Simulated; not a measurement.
input.yaml for TiNi

```yaml
crystal:
  lattice:
    - [2.735803, 0.0, 0.0]
    - [0.0, 2.735803, 0.0]
    - [0.0, 0.0, 3.58141]
  atoms:
    - { symbol: Ti, position: [0.5, 0.5, 0.5] }
    - { symbol: Ni, position: [0.0, 0.0, 0.0] }
basis:
  ecutwfc: 420
kpoints:
  mp_grid: { grid: [6, 6, 4] }
hamiltonian:
  xc: pbesol
scf:
  occupations: { method: gaussian, width: 0.1 }
output:
  forces: true
  stress: true
  eigenvalues: true
```

Command:

```bash
dft run input.yaml --threads 1 --pin off --max-ram 1331MiB --backend cpu --events-out ev --progress --plain --runs-dir out
```

From the log (HF is the Harris–Foulkes energy, dr2 the density residual in eV):

```text
Pseudopotential: Ti, paw, valence charge 12, recommended cutoff 420 eV (normal)
Pseudopotential: Ni, paw, valence charge 18, recommended cutoff 420 eV (normal)
Crystal: 2 atoms, lattice volume = 26.805 Å³
Basis set: ecut = 420 eV, 535 PW (Γ), exchange–correlation on 40×40×48 points (8 copies of the dense FFT grid, shifted against one another)
Bands: 19, of which v1, the nominal top of the filled ones, is band 15 counted from 1 (14 counted from 0)
Symmetry: 16 space group operations
Space group: P4/mmm (ITA 123), of the structure as read, at distance tolerance 3.0e-5 Å
k-points: 30 of 144
PAW frozen core: Ti, regenerated for the run's functional, and the local potential with it (the file was generated under x = pbe(κ = 0.804, μ = 0.2195), c = pbe(β = 0.0667))
PAW frozen core: Ni, regenerated for the run's functional, and the local potential with it (the file was generated under x = pbe(κ = 0.804, μ = 0.2195), c = pbe(β = 0.0667))
Initial density: superposition of atomic densities, corrected by the library's trained network
SCF iter   1: HF=-8279.539819 eV  Δρ=2.72e-2  dr2=1.19e-1
SCF iter   2: HF=-8279.527349 eV  Δρ=6.30e-3  dr2=6.24e-3
SCF iter   3: HF=-8279.526216 eV  Δρ=1.11e-3  dr2=1.29e-4
SCF iter   4: HF=-8279.526203 eV  Δρ=2.20e-4  dr2=7.11e-6
SCF iter   5: HF=-8279.526190 eV  Δρ=9.38e-5  dr2=1.33e-6
SCF iter   6: F=-8279.526190 eV  HF=-8279.526190 eV  Δρ=1.14e-5  dr2=1.38e-8
SCF 1 converged in 6 iterations: F = -8279.526190 eV  dr2 = 1.38e-8
SCF converged after 6 iterations
Free energy (F): -8279.526190 eV
E sigma→0 (E₀):  -8279.520148 eV
Entropy (-TS):   -0.012084 eV (-6.042 meV/atom)
Fermi energy:    15.919990 eV
--- Forces (eV/Å), atoms counted from 1 ---
  atom   1  Ti     0.00000000    -0.00000000    -0.00000000
  atom   2  Ni    -0.00000000     0.00000000     0.00000000
--- Stress (GPa, compression-positive) ---
       -6.402483      -0.000000       0.000000
       -0.000000      -6.402483      -0.000000
        0.000000      -0.000000      -5.963334
  P = ⅓ Tr σ = -6.2561 GPa (-62.561 kbar)
```

The inputs are trials, many of them unsound on purpose. Their numbers show the effect of the settings and aren't properties of the material.

Wall time of the runs with 2 atoms in the input: PBEsol single point, 2.7 s; PBE single point, 9.2 s. They ran on one thread (processor not recorded). Each time covers all that its run computed. The program was a development build.
